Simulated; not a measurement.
## FeO: the effect of functional

Crystal: FeO.

```xyz
2
Lattice="-1.5694 1.5694 2.0409 1.5694 -1.5694 2.0409 1.5694 1.5694 -2.0409" Properties=species:S:1:pos:R:3 pbc="T T T"
Fe    0.0000    0.0000    0.0000
O     0.0000    0.0000    2.0409
```

The cell comes from a database or a generator and needn't be the stable form of this composition.

The cell isn't the ideal one: volume scaled by 0.94.

Alike in all runs:

* Program: an electronic-structure code
* Task: single point
* Potentials or basis: all-electron LAPW, scalar-relativistic
* Basis error allowed: 0.001 eV/atom
* k mesh: 12 × 12 × 12
* Occupations: fermi-dirac, width 0.05 eV
* Spin: collinear spin, ferromagnetic start
* Starting moments: [3.0, 0.0] μB

```tsv
functional	cutoff	pressure (GPa)	moment (μB)
LDA	392 eV (chosen from the basis error)	?	?
PBEsol	393 eV (chosen from the basis error)	-7.0	4.00
r2SCAN	393 eV (chosen from the basis error)	-2.5	4.00
```

Q: What does the run with functional LDA give?

A: Pressure -14.4 GPa; moment 3.97 μB.

Caveats: a cell with one magnetic atom can't hold antiferromagnetic order, which such compounds often take.

Wall times with 2 atoms in the input: PBEsol single point, 10 s; LDA single point, 11 s; r2SCAN single point, 2.4 min. They ran on 2 threads of AMD EPYC 9R45 (Zen 5). The times give a sense of scale, and aren't a controlled comparison. The hosts were shared, and the program was a development build.
